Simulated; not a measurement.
Input and command of a calculation (plane waves; scalar-relativistic PAW potentials unless the input names others):

```yaml
crystal:
  lattice:
    - [2.6931359258, 2.6931359258, 0.0]
    - [-2.6931359258, 2.6931359258, 0.0]
    - [0.0, 0.0, 5.6055780066]
  atoms:
    - { symbol: Xx, position: [0.0, 0.0, 0.0] }
    - { symbol: Zn, position: [0.5, 0.5, 0.5] }
    - { symbol: S, position: [0.5, 0.0, 0.75] }
    - { symbol: S, position: [0.0, 0.5, 0.25] }
basis:
  ecutwfc: 420
kpoints:
  mp_grid: { grid: [8, 8, 6] }
hamiltonian:
  xc: pbe
scf:
  occupations: { method: gaussian, width: 0.02 }
  max_iter: 80
output:
  forces: true
  eigenvalues: true
  stress: true
```

```bash
dft run input.yaml --threads 1 --pin off --max-ram 2560MiB --backend cpu --events-out ev --progress --plain --runs-dir out
```

Will this input run?

The program refuses it, because of an unknown element (crystal.atoms[0].symbol: "Zn" → "Xx"). With the sound run's settings it is accepted.

Abridged log:
```
Error: YAML parse error: error: line 7 column 17: `Xx` is not an element symbol (H … Og, case-exact)
 --> <input>:7:17
  |
5 |     - [0.0, 0.0, 5.6055780066]
6 |   atoms:
7 |     - { symbol: Xx, position: [0.0, 0.0, 0.0] }
  |                 ^ `Xx` is not an element symbol (H … Og, case-exact)
8 |     - { symbol: Zn, position: [0.5, 0.5, 0.5] }
9 |     - { symbol: S, position: [0.5, 0.0, 0.75] }
  |
```